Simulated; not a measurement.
Input, command and steps of a relaxation.

```yaml
crystal:
  lattice:
    - [0.0, -6.4579906303, 0.0]
    - [-6.4579906303, 0.0, 0.0]
    - [0.0, 0.0, -7.866827823]
  atoms:
    - { symbol: Si, position: [0.5, 0.5, 0.6654255944] }
    - { symbol: Si, position: [0.5, 0.0, 0.6654255944] }
    - { symbol: Si, position: [0.0, 0.5, 0.6654255944] }
    - { symbol: Si, position: [0.25, 0.25, 0.1654255944] }
    - { symbol: Si, position: [0.0, 0.0, 0.6654255944] }
    - { symbol: Si, position: [0.25, 0.75, 0.1654255944] }
    - { symbol: Si, position: [0.75, 0.25, 0.1654255944] }
    - { symbol: Si, position: [0.75, 0.75, 0.1654255944] }
    - { symbol: Si, position: [0.75, 0.75, 0.8345744056] }
    - { symbol: Si, position: [0.75, 0.25, 0.8345744056] }
    - { symbol: Si, position: [0.25, 0.75, 0.8345744056] }
    - { symbol: Si, position: [0.5, 0.5, 0.3345744056] }
    - { symbol: Si, position: [0.25, 0.25, 0.8345744056] }
    - { symbol: Si, position: [0.5, 0.0, 0.3345744056] }
    - { symbol: Si, position: [0.0, 0.5, 0.3345744056] }
    - { symbol: Si, position: [1.0, 1.0, 0.3345744056] }
    - { symbol: W, position: [0.75, 0.75, 0.5] }
    - { symbol: W, position: [0.75, 0.25, 0.5] }
    - { symbol: W, position: [0.25, 0.75, 0.5] }
    - { symbol: W, position: [0.5, 0.5, 0.0] }
    - { symbol: W, position: [0.25, 0.25, 0.5] }
    - { symbol: W, position: [0.5, 0.0, 0.0] }
    - { symbol: W, position: [0.0, 0.5, 0.0] }
    - { symbol: W, position: [0.0, 1.0, 1.0] }
    - { symbol: B, position: [-0.0311623453, 0.7703262048, 0.7493492963] }
basis:
  ecutwfc: 420
  xc_grid: 2
kpoints:
  mp_grid: { grid: [4, 4, 3], shift: [0.5, 0.5, 0.0] }
hamiltonian:
  xc: pbe
scf:
  occupations: { method: gaussian, width: 0.1 }
output:
  forces: true
  stress: false
  eigenvalues: true
relax:
  adjacent_minimum: "off"
  f_tol: 0.02
  max_steps: 60
```

```bash
dft run input.yaml --threads 4 --pin off --max-ram 10240MiB --backend cpu --events-out ev --progress --plain --runs-dir out
```

Method: DFT PBE, scalar-relativistic, plane waves, PAW.

The cell holds a point defect: B interstitial, neutral.

Of 6 frames 5 are shown, positions in Å and forces in eV/Å; the SCF threshold varies from step to step.

```xyz
25
Lattice="0.0000 -6.4580 0.0000 -6.4580 0.0000 0.0000 0.0000 0.0000 -7.8668" Properties=species:S:1:pos:R:3:forces:R:3 pbc="T T T" step=1 free_energy_over_end_meV_per_atom=168.53
Si   -3.2290   -3.2290   -5.2348    0.0133    0.0527   -0.1327
Si    0.0000   -3.2290   -5.2348   -0.0091    0.1159   -0.1318
Si   -3.2290    0.0000   -5.2348    4.0076   -0.3433    1.1292
Si   -1.6145   -1.6145   -1.3014   -0.0432    0.0518   -0.0926
Si    0.0000    0.0000   -5.2348  -10.2327   -1.1467    4.0051
Si   -4.8435   -1.6145   -1.3014    0.0219   -0.1628   -0.2399
Si   -1.6145   -4.8435   -1.3014    0.0049    0.0246   -0.0996
Si   -4.8435   -4.8435   -1.3014    0.0193    0.1424   -0.2562
Si   -4.8435   -4.8435   -6.5655    1.0671   13.3762   -5.6631
Si   -1.6145   -4.8435   -6.5655   -0.0824   -0.0168    0.1375
Si   -4.8435   -1.6145   -6.5655    0.1774   -3.1886   -0.7972
Si   -3.2290   -3.2290   -2.6320   -0.0304    0.0522    0.0956
Si   -1.6145   -1.6145   -6.5655   -0.0204   -0.0096    0.1414
Si    0.0000   -3.2290   -2.6320   -0.0172    0.0023    0.1070
Si   -3.2290    0.0000   -2.6320    0.1619   -0.0323    0.2518
Si   -6.4580   -6.4580   -2.6320   -0.1490   -0.0300    0.2514
W    -4.8435   -4.8435   -3.9334   -0.0776    0.4386    0.2139
W    -1.6145   -4.8435   -3.9334    0.0189   -0.1870   -0.2804
W    -4.8435   -1.6145   -3.9334    0.2468   -0.3859    0.2963
W    -3.2290   -3.2290    0.0000   -0.1553   -0.0758    0.2598
W    -1.6145   -1.6145   -3.9334    0.0504    0.1257   -0.2428
W     0.0000   -3.2290    0.0000    0.1825   -0.0443    0.2753
W    -3.2290    0.0000    0.0000    0.3974   -0.2852   -0.2393
W    -6.4580    0.0000   -7.8668   -0.4109    0.0352   -0.1347
B    -4.9748    0.2012   -5.8950    4.8590   -8.5095    1.1461
25
Lattice="0.0000 -6.4580 0.0000 -6.4580 0.0000 0.0000 0.0000 0.0000 -7.8668" Properties=species:S:1:pos:R:3:forces:R:3 pbc="T T T" step=2 free_energy_over_end_meV_per_atom=53.76
Si   -3.2100   -3.2219   -5.2319   -0.1307   -0.0367    0.0214
Si   -0.0157   -3.2137   -5.2330    0.1389   -0.0803    0.0074
Si   -3.1378   -0.0066   -5.2291    1.6878   -0.1375    0.5578
Si   -1.6144   -1.6185   -1.3049    0.0004    0.2358   -0.0132
Si   -0.1185   -0.0148   -5.2164   -4.8396   -0.4242    1.9020
Si   -4.8436   -1.6323   -1.3138   -0.0067    0.1407   -0.1090
Si   -1.6152   -4.8379   -1.3056    0.0411   -0.2218   -0.0212
Si   -4.8395   -4.8303   -1.3219   -0.0330   -0.1663   -0.1066
Si   -4.8306   -4.7114   -6.5900    0.4004    6.2573   -2.5016
Si   -1.6257   -4.8311   -6.5651    0.0613   -0.1303   -0.0021
Si   -4.8392   -1.7058   -6.5725    0.0759   -1.1994   -0.3234
Si   -3.2227   -3.2288   -2.6267   -0.2367   -0.0108    0.0100
Si   -1.6176   -1.6327   -6.5664    0.0186    0.1154   -0.0180
Si   -0.0072   -3.2280   -2.6260    0.2246   -0.0519    0.0108
Si   -3.2124   -0.0009   -2.6174   -0.1443    0.0162    0.0976
Si   -6.4716   -6.4630   -2.6123    0.1615    0.0423    0.0952
W    -4.8536   -4.8251   -3.9396    0.0338    0.1796    0.0782
W    -1.6145   -4.8423   -3.9385   -0.0913   -0.0771    0.0041
W    -4.8236   -1.6314   -3.9226   -0.0911   -0.0465   -0.0699
W    -3.2211   -3.2290    0.0002   -0.0797   -0.0492    0.0416
W    -1.6151   -1.6219   -3.9317    0.0725    0.0805   -0.0586
W    -0.0041   -3.2297    0.0044    0.0831    0.1118    0.0032
W    -3.2119   -0.0220   -0.0059    0.0446    0.1069    0.0717
W    -6.4754    0.0077   -7.8596   -0.1478   -0.0207   -0.0460
B    -4.9717    0.1928   -5.9038    2.7564   -4.6338    0.3686
25
Lattice="0.0000 -6.4580 0.0000 -6.4580 0.0000 0.0000 0.0000 0.0000 -7.8668" Properties=species:S:1:pos:R:3:forces:R:3 pbc="T T T" step=3 free_energy_over_end_meV_per_atom=2.02
Si   -3.2074   -3.2190   -5.2229   -0.0747   -0.0096   -0.0910
Si   -0.0297   -3.2141   -5.2217    0.0369   -0.0307   -0.0844
Si   -3.0121    0.0106   -5.1681   -0.0170   -0.0612   -0.2641
Si   -1.6199   -1.5737   -1.3118   -0.0077   -0.0894   -0.0167
Si   -0.2000    0.0199   -5.1755   -0.6680   -0.1514    0.0484
Si   -4.8488   -1.5988   -1.3330   -0.0045   -0.0460   -0.0032
Si   -1.6218   -4.8663   -1.3110    0.0176    0.0347   -0.0447
Si   -4.8497   -4.8473   -1.3279    0.0068    0.0467   -0.0617
Si   -4.8628   -4.6395   -6.6059    0.1422    1.0188   -0.2999
Si   -1.6249   -4.8155   -6.5789    0.0236   -0.0160    0.0950
Si   -4.8513   -1.8316   -6.6241    0.0399    0.0588    0.2412
Si   -3.2721   -3.2218   -2.6217    0.1045    0.0071    0.0275
Si   -1.6205   -1.6313   -6.5796    0.0034    0.0679    0.1133
Si    0.0305   -3.2205   -2.6213   -0.0595   -0.0122    0.0340
Si   -3.2422    0.0082   -2.5993    0.0280    0.0036   -0.0034
Si   -6.4514   -6.4489   -2.6002   -0.0418   -0.0062    0.0245
W    -4.8489   -4.8216   -3.9642    0.0288    0.0579    0.2266
W    -1.6167   -4.8096   -3.9096   -0.0074   -0.1217   -0.0498
W    -4.8465   -1.6225   -3.9497    0.0059    0.0028   -0.0738
W    -3.2186   -3.2255   -0.0212   -0.0915   -0.0286    0.0795
W    -1.6166   -1.6274   -3.9087    0.0253    0.1271   -0.1151
W    -0.0269   -3.2251   -0.0216    0.0924    0.0071    0.0417
W    -3.2176    0.0053    0.0129    0.0135   -0.0125    0.1460
W    -6.4789    0.0079   -7.8437   -0.0554   -0.0382   -0.0637
B    -4.8578    0.0293   -5.9216    0.4587   -0.8088    0.0936
25
Lattice="0.0000 -6.4580 0.0000 -6.4580 0.0000 0.0000 0.0000 0.0000 -7.8668" Properties=species:S:1:pos:R:3:forces:R:3 pbc="T T T" step=4 free_energy_over_end_meV_per_atom=0.09
Si   -3.2072   -3.2207   -5.2227    0.0005   -0.0016    0.0299
Si   -0.0320   -3.2208   -5.2229   -0.0024   -0.0018    0.0306
Si   -3.0007    0.0080   -5.2007   -0.1122   -0.0005    0.0243
Si   -1.6196   -1.5761   -1.3122   -0.0009    0.0153    0.0075
Si   -0.2386    0.0081   -5.2007    0.0994   -0.0018    0.0282
Si   -4.8487   -1.5989   -1.3258   -0.0005    0.0094   -0.0280
Si   -1.6199   -4.8658   -1.3124    0.0015   -0.0160    0.0086
Si   -4.8487   -4.8432   -1.3258   -0.0003   -0.0091   -0.0292
Si   -4.8488   -4.6004   -6.5972    0.0017   -0.0952   -0.0434
Si   -1.6200   -4.8091   -6.5766    0.0016    0.0010   -0.0288
Si   -4.8487   -1.8416   -6.5973   -0.0005    0.1110   -0.0380
Si   -3.2648   -3.2210   -2.6206   -0.0151    0.0008   -0.0084
Si   -1.6198   -1.6331   -6.5767    0.0011    0.0010   -0.0276
Si    0.0253   -3.2211   -2.6204    0.0159   -0.0001   -0.0095
Si   -3.2420    0.0079   -2.6069   -0.0104    0.0008    0.0273
Si   -6.4553   -6.4499   -2.6069    0.0094    0.0003    0.0288
W    -4.8488   -4.8147   -3.9543    0.0024   -0.0086    0.0374
W    -1.6195   -4.8188   -3.9152   -0.0037   -0.0035    0.0347
W    -4.8488   -1.6272   -3.9538    0.0021    0.0091    0.0304
W    -3.2177   -3.2209   -0.0175   -0.0059   -0.0009   -0.0373
W    -1.6196   -1.6231   -3.9150   -0.0019    0.0039    0.0323
W    -0.0218   -3.2213   -0.0175    0.0061    0.0062   -0.0372
W    -3.2129    0.0080    0.0205   -0.0143    0.0003   -0.0211
W    -6.4846    0.0083   -7.8462    0.0138   -0.0043   -0.0237
B    -4.8494    0.0088   -5.9051    0.0126   -0.0156    0.0120
25
Lattice="0.0000 -6.4580 0.0000 -6.4580 0.0000 0.0000 0.0000 0.0000 -7.8668" Properties=species:S:1:pos:R:3:forces:R:3 pbc="T T T" step=6 free_energy_over_end_meV_per_atom=0.00
Si   -3.2108   -3.2211   -5.2234    0.0155    0.0015    0.0045
Si   -0.0288   -3.2211   -5.2235   -0.0154    0.0015    0.0055
Si   -3.0061    0.0083   -5.1931   -0.0029   -0.0025   -0.0106
Si   -1.6198   -1.5751   -1.3112    0.0006   -0.0113   -0.0053
Si   -0.2334    0.0079   -5.1931    0.0024    0.0011   -0.0088
Si   -4.8486   -1.5983   -1.3309   -0.0004   -0.0087    0.0034
Si   -1.6196   -4.8666   -1.3111   -0.0017    0.0105   -0.0046
Si   -4.8488   -4.8436   -1.3309    0.0007    0.0086    0.0044
Si   -4.8486   -4.6080   -6.6069   -0.0018   -0.0024    0.0093
Si   -1.6195   -4.8112   -6.5768   -0.0015    0.0118   -0.0031
Si   -4.8488   -1.8339   -6.6069    0.0017    0.0023    0.0108
Si   -3.2653   -3.2210   -2.6221    0.0068   -0.0001    0.0094
Si   -1.6198   -1.6306   -6.5768   -0.0004   -0.0119   -0.0022
Si    0.0257   -3.2209   -2.6221   -0.0063    0.0001    0.0086
Si   -3.2419    0.0080   -2.6022    0.0051    0.0003   -0.0034
Si   -6.4556   -6.4501   -2.6022   -0.0049    0.0005   -0.0046
W    -4.8488   -4.8161   -3.9530   -0.0011   -0.0027   -0.0044
W    -1.6199   -4.8193   -3.9123    0.0039    0.0054   -0.0174
W    -4.8487   -1.6260   -3.9530   -0.0009    0.0036   -0.0038
W    -3.2188   -3.2209   -0.0208    0.0172   -0.0004    0.0163
W    -1.6199   -1.6227   -3.9125    0.0014   -0.0040   -0.0142
W    -0.0206   -3.2206   -0.0208   -0.0182   -0.0050    0.0172
W    -3.2149    0.0082    0.0203   -0.0004   -0.0003   -0.0016
W    -6.4825    0.0080   -7.8465    0.0003    0.0015   -0.0021
B    -4.8488    0.0080   -5.8983    0.0003    0.0008   -0.0032
```

The run took 110 s on 4 threads of Intel(R) Xeon(R) Platinum 8488C (Sapphire Rapids) (shared host), peak memory 1.5 GiB.

Spin–orbit coupling is left out, which can shift energies with elements as heavy as these.